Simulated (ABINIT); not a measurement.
Input of an ABINIT 10.8.3 (patched build) run:

run.abi

```
pp_dirpath "./"
pseudos "Zr.hgh, Br.hgh"

acell 9.5730882619 9.5730882619 9.5730882619 Angstrom
rprim
     0.1829660348     0.1056354894     0.9774275285
    -0.1829660348     0.1056354894     0.9774275285
     0.0000000000    -0.2112709789     0.9774275285
ntypat 2
znucl 40 35
natom 4
typat 1 1 2 2
xred
     0.7908000000     0.7908000000     0.7908000000
     0.2092000000     0.2092000000     0.2092000000
     0.6083000000     0.6083000000     0.6083000000
     0.3917000000     0.3917000000     0.3917000000

ecut 32.0

kptopt 1
ngkpt 7 7 7
nshiftk 1
shiftk 0.0 0.0 0.0

ixc 1

nband 15
occopt 3
tsmear 0.05 eV

nstep 100
tolvrs 1.0e-10

iomode 3
prtwf 0
prtden 0
prteig 0
prtebands 0
```

Potentials or basis: HGH LDA.

Command:

```sh
$ abinit run.abi > log 2>&1
```

Problem. Predict the pressure.

Solution. -4.9 GPa.

Problem. Estimate the band gap on the k mesh.

Solution. None (metal or under the smearing width).

Stress tensor (GPa, compression positive):
```
-4.79  0.00  0.00
 0.00 -4.79  0.00
 0.00  0.00 -5.25
```

Caveat: HGH potentials are hard and often keep d shells in the core, so these values are rough.

The LDA-Teter single point behind this (4 atoms in its input) took 10 min of wall time on one thread of Arm Neoverse V2. The host was shared, so the time is rough.
